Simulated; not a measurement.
AlBW: rattling a relaxed structure

It was relaxed at this level from a cell as deposited in COD.

All numbers below come from DFT PBE, scalar-relativistic, plane waves, PAW. Plane waves to 420 eV, a k mesh through Γ of 12×12×12 on the computed 6-atom cell and Gaussian smearing (0.10 eV); no spin polarisation.

The cell below (6 atoms, space group Cmcm (No. 63)) is relaxed within its symmetry.

```
CELL_PARAMETERS angstrom
1.60983 -6.99762 0.00000
1.60983 6.99762 0.00000
0.00000 0.00000 3.12211
ATOMIC_POSITIONS crystal
Al 0.69990 0.30010 0.25000
Al 0.30010 0.69990 0.75000
B 0.53410 0.46590 0.25000
B 0.46590 0.53410 0.75000
W 0.09013 0.90987 0.75000
W 0.90987 0.09013 0.25000
```

For the test a repeat of it with 12 atoms (edges 3.12, 6.44, 7.18 Å) was strained at random (σ = 1.5 % a component), the atoms were moved at random (σ = 0.05 Å), and all was relaxed again on a coarse 8×4×4 mesh (in the run’s order of axes) with 0.20 eV smearing, with no symmetry imposed.

These runs have no spin–orbit coupling, which can matter for W.

Problem. Does it come back?

Solution. It returns, within 1 meV/atom of the unmoved cell on that mesh and with the same symmetry when read at 0.1 Å. So it is stable against the distortions that fit this cell and that this random move excites. Modes that don't fit the cell aren't tested.

Wall time of the runs, where recorded: PBE single point (12 atoms), 21 s; PBE cell relaxation (2 runs, 6 to 12 atoms), 2.3 to 5.3 min each. They ran on one thread of AMD EPYC 7R43 (Zen 3). Launch command: `dft run input.yaml --threads 1 --pin off --max-ram 2560MiB --backend cpu --events-out ev --progress --plain --runs-dir out`. Each time covers all that its run computed. The hosts were shared with other jobs. The program was a development build.
